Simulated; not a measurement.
## A series in volume scale on AlRh

All results are calculated. Free energy against uniform scaling of the volume at fixed shape and fractions; periodic cell, basis, potentials, k mesh and filling as listed.

The cell before it is scaled or strained (space group Pm-3m, No. 221):
```
cell vectors (Å)
   2.9773     0.0000     0.0000
   0.0000     2.9773     0.0000
   0.0000     0.0000     2.9773
atoms (fractions of the cell vectors)
Al  0.00000  0.00000  0.00000
Rh  0.50000  0.50000  0.50000
```

Settings of every row: functional PBE; dispersion none; potentials PAW; wave cutoff 500 eV; density cutoff 2000 eV; k mesh 8x8x8; k shift 0x0x0; occupations fermi dirac; smearing width 0.1 eV; spin none.

Limits: coarse k mesh, up to 40 meV an atom off; the cell comes from a prototype or a list of computed structures and needn't be the stable phase.

```
row  volume scale  V (Å³/atom)  energy above lowest point (meV/atom)
  1          0.92        12.14                                 106.2
  2        0.9467       12.493                                  56.4
  3        0.9733       12.844                                  23.5
  4             1       13.196                                     ?
  5        1.0267       13.548                                     0
  6        1.0533       13.899                                   5.6
  7          1.08       14.252                                  20.8
```

Question: what energy above lowest point should row 4 give?

Worked fit of energy above lowest point. Take u = (V_r/V)^(2/3) − 1 with V_r = 13.196 Å³ an atom, which is twice the finite (Eulerian) strain; such expansions in the strain, on which the Birch-Murnaghan equation of state is built, carry the rest volume and the bulk modulus. The shown rows have u = 0.05718, 0.03717, 0.01819, -0.0174, -0.03401, -0.05003. Least squares give energy above lowest point = 5.42 + 646.4 × u + 19284 × u² + 4244 × u³ meV/atom; a parabola predicts inner rows, each left out in turn, worse (root mean square 0.26 against 0.14 meV/atom). The rows lie off it by 0.0, 0.1, -0.1, 0.0, 0.0, 0.0. Its lowest point lies at u = -0.0169, or V = 13.54 Å³ an atom, and the curvature there gives the bulk modulus at fixed shape and fractions, B = (4/9)(1 + u)² E″(u)/V = 194 GPa. The withheld row has u = 0, so the fit gives 5.42 + 646.4 × (0) + 19284 × (0)² + 4244 × (0)³ = 5.4 meV/atom.

The calculation gave 5.4 meV/atom. The fit meets it to the printed digit.

Run times: 7 timed runs behind this (inputs of 2 atoms) took 0.35 to 0.41 s of wall time each (median 0.36 s), on one thread (processor not recorded). The program was a development build.
